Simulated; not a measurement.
## NaHg2: do energies and stresses tell the same story?

Theory: DFT PBEsol, scalar-relativistic, plane waves, PAW.

Settings: cutoff 420 eV, Γ-centred mesh 12×12×14 on the computed 3-atom cell, Gaussian smearing of 0.10 eV; no spin polarisation.

Relaxed cell: P6/mmm, a = 5.052 Å, b = 5.052 Å, c = 3.157 Å, α = 90.00°, β = 90.00°, γ = 120.00°, 3 atoms in the primitive cell. Whether it is the stable form of this composition wasn't checked.

Energies at zero smearing and pressures from the stress tensor, at volumes with shape and atoms relaxed:
```csv
V (Å³/atom),E − E(first) (meV/atom),P (GPa)
20.469,0.00,6.33
21.167,-22.69,4.21
21.865,-37.13,2.52
22.562,-44.87,1.14
23.260,-47.23,0.00
23.958,-45.11,-0.92
24.656,-39.63,-1.55
25.586,-28.63,-2.23
```

Question: Check P = −dE/dV between neighbouring volumes, and get the bulk modulus from the pressures alone.

Answer: With 1 eV/Å³ = 160.2 GPa:
```
middle V (Å³/atom)  −ΔE/ΔV (GPa) mean P (GPa)
            20.818         5.209         5.269
            21.516         3.316         3.366
            22.214         1.777         1.829
            22.911         0.541         0.570
            23.609        -0.487        -0.459
            24.307        -1.257        -1.238
            25.121        -1.895        -1.891
```

The two differ by 0.06 GPa at most. The mean of two end pressures misses the average over a step by about ΔV² P″/12, up to 0.04 GPa here; with that taken off 0.03 GPa remains, from the smearing term (the stress is the derivative of the free energy), the finite cutoff, the mesh or the relaxation's tolerance. Around V = 23.260 Å³/atom, the two neighbours give B = −V ΔP/ΔV = 23.260 × 2.06 / 1.396 = 34.3 GPa, against B0 = 32.6 GPa from the Birch–Murnaghan fit of the energies.

Spin–orbit coupling is left out, which can shift energies with elements as heavy as these.

Wall times with 3 atoms in the input, where recorded: PBEsol fixed-volume relaxation (7 runs), 75 s to 1.9 min each on one thread of Arm Neoverse N1; PBEsol cell relaxation, 84 s on one thread of Arm Neoverse V1; PBEsol single point, 1.8 min on one thread of Arm Neoverse N1. Launch command of the longest: `dft run input.yaml --threads 1 --pin off --max-ram 2560MiB --backend cpu --events-out ev --progress --plain --runs-dir out`. The times give a sense of scale, and aren't a controlled comparison. The hosts were shared, so the times are rough. The program was a development build.
